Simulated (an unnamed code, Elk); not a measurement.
## What spin–orbit coupling does to the bands of CdO

```
Cd O
1.0
     0.00000    2.34815    2.34815
     2.34815    0.00000    2.34815
     2.34815    2.34815    0.00000
Cd O
1 1
Direct
  0.00000 0.00000 0.00000
  0.50000 0.50000 0.50000
```

Atom numbers follow the list: Cd1, O2.

The cell comes from COD entry 9006671, which wasn't checked; take it as a given geometry.

All numbers are computed: DFT, PBE, all-electron APW+lo, Dirac cores, scalar-relativistic bands (Elk 11.2.3 with local patches); DFT, PBE, all-electron APW+lo, Dirac cores, scalar-relativistic bands with second-variational spin-orbit coupling (Elk 11.2.3 with local patches).

Sampling and basis: a Γ-centred 10×10×10 k mesh, Fermi–Dirac smearing of 0.0272 eV, R·Kmax = 8 on the mean sphere radius, lmax = 10, no spin polarisation; the unnamed code's LAPW agrees with Elk's plain run of this crystal in finding no gap (where the two part, Elk's levels and gaps are left out).

Levels between -6 and 4 eV, each run counted from its own valence-band top where it has a gap, else its Fermi level. Scalar levels are listed once for both spins; with the coupling every spinor state is counted. Levels near the edges of the range can cross them.

At Γ (0.000, 0.000, 0.000) the scalar-relativistic levels are -1.44 (×3), -0.47. What are they with spin–orbit coupling?

-1.49 (×2), -1.43 (×4), -0.47 (×2).

At X (0.500, 0.000, 0.500) the scalar-relativistic levels are -5.76, -4.40, -2.40 (×2), 3.86. What are they with spin–orbit coupling?

-5.83 (×2), -5.59 (×2), -4.41 (×2), -2.44 (×2), -2.37 (×2), 3.86 (×2).

At W (0.500, 0.250, 0.750) the scalar-relativistic levels are -5.86, -3.07 (×2), -1.94. What are they with spin–orbit coupling?

-5.68 (×2), -3.08 (×2), -3.06 (×2), -1.94 (×2).

Wall time of the runs with 2 atoms in the input: unnamed code, 17 s on one thread (processor not recorded). The unnamed code was a development build.
